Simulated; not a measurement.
Ni3Sn: computed DOS

Space group Fm-3m (No. 225). a = 5.980 Å, b = 5.980 Å, c = 5.980 Å, α = 90.00°, β = 90.00°, γ = 90.00°
| atom | site | symmetry | x | y | z |
| --- | --- | --- | --- | --- | --- |
| Ni | 4b | m-3m | 0.5000 | 0.0000 | 0.0000 |
| Ni | 8c | -43m | 0.2500 | 0.7500 | 0.7500 |
| Sn | 4a | m-3m | 0.0000 | 0.0000 | 0.0000 |

The runs use the primitive cell with vectors (0.000, 2.990, 2.990), (2.990, 0.000, 2.990), (2.990, 2.990, 0.000) Å, to which the k mesh refers.

The cell comes from COD entry 1522848, which wasn't checked; take it as a given geometry.

Spin–orbit coupling is left out, though it moves levels of the heavy atoms by tenths of an eV or more.

These are results of DFT, PBE, all-electron LAPW, scalar-relativistic, not measurements.

Sampling and basis: a Γ-centred 12×12×12 k mesh, Fermi–Dirac smearing of 0.05 eV, basis error target 1 meV/atom, spin-polarised from start moments Ni1 1.5, Ni2 1.5, Ni3 1.5 μB (the moments died away, and the run ended non-magnetic).

States per eV and cell, averaged over 0.6 eV, from -11.2 to 6.0 eV, with energies (bin centres) from the Fermi level; empty bins are left out. The partial columns, the largest 4 alone, are projections on Löwdin-orthogonalised atomic shells (those that the program's projection atoms carry: the occupied ones and, for some elements, an empty d or f shell; other empty shells have no column), summed over atoms of an element. Weights on diffuse s and p shells depend on that basis and aren't pure angular character.

| E (eV) | total | Ni 3d | Sn 5p | Ni 4s | Sn 5s |
| --- | --- | --- | --- | --- | --- |
| -11.0 | 0.05 | 0.00 | 0.00 | 0.03 | 0.02 |
| -10.4 | 0.28 | 0.00 | 0.02 | 0.15 | 0.10 |
| -9.8 | 0.45 | 0.01 | 0.04 | 0.21 | 0.19 |
| -9.2 | 0.69 | 0.02 | 0.05 | 0.25 | 0.36 |
| -8.6 | 1.19 | 0.08 | 0.05 | 0.27 | 0.78 |
| -8.0 | 0.67 | 0.07 | 0.01 | 0.06 | 0.51 |
| -6.8 | 0.01 | 0.00 | 0.00 | 0.00 | 0.00 |
| -6.2 | 0.47 | 0.04 | 0.24 | 0.17 | 0.02 |
| -5.6 | 1.82 | 0.29 | 0.86 | 0.49 | 0.14 |
| -5.0 | 0.89 | 0.25 | 0.37 | 0.16 | 0.09 |
| -4.4 | 1.24 | 0.40 | 0.53 | 0.24 | 0.05 |
| -3.8 | 2.09 | 0.94 | 0.75 | 0.35 | 0.02 |
| -3.2 | 3.71 | 2.24 | 1.14 | 0.27 | 0.00 |
| -2.6 | 7.39 | 6.44 | 0.43 | 0.31 | 0.01 |
| -2.0 | 9.27 | 8.56 | 0.29 | 0.05 | 0.03 |
| -1.4 | 9.45 | 8.99 | 0.12 | 0.10 | 0.03 |
| -0.8 | 12.80 | 12.57 | 0.09 | 0.05 | 0.03 |
| -0.2 | 4.62 | 4.13 | 0.27 | 0.13 | 0.03 |
| 0.4 | 2.14 | 1.48 | 0.38 | 0.13 | 0.06 |
| 1.0 | 1.51 | 0.83 | 0.39 | 0.11 | 0.07 |
| 1.6 | 1.10 | 0.48 | 0.35 | 0.09 | 0.06 |
| 2.2 | 0.79 | 0.27 | 0.30 | 0.06 | 0.05 |
| 2.8 | 0.72 | 0.21 | 0.24 | 0.13 | 0.06 |
| 3.4 | 1.75 | 0.35 | 0.17 | 0.75 | 0.20 |
| 4.0 | 1.64 | 0.22 | 0.15 | 0.69 | 0.16 |
| 4.6 | 1.31 | 0.16 | 0.19 | 0.45 | 0.04 |
| 5.2 | 1.68 | 0.17 | 0.31 | 0.57 | 0.03 |
| 5.8 | 1.47 | 0.12 | 0.28 | 0.46 | 0.02 |

Question: Which of the resolved shells contributes most within 0.3 eV of the Fermi level?

Answer: Ni 3d, with 81 % of all states there; Sn 5p follows with 11 %.

Question: Where is the centre of the filled Ni 3d states between -14 eV and the top of the filled states?

Answer: -1.66 eV from the Fermi level.

The run behind this (4 atoms in its input) took 6.5 min of wall time on one thread (processor not recorded). The program was a development build.
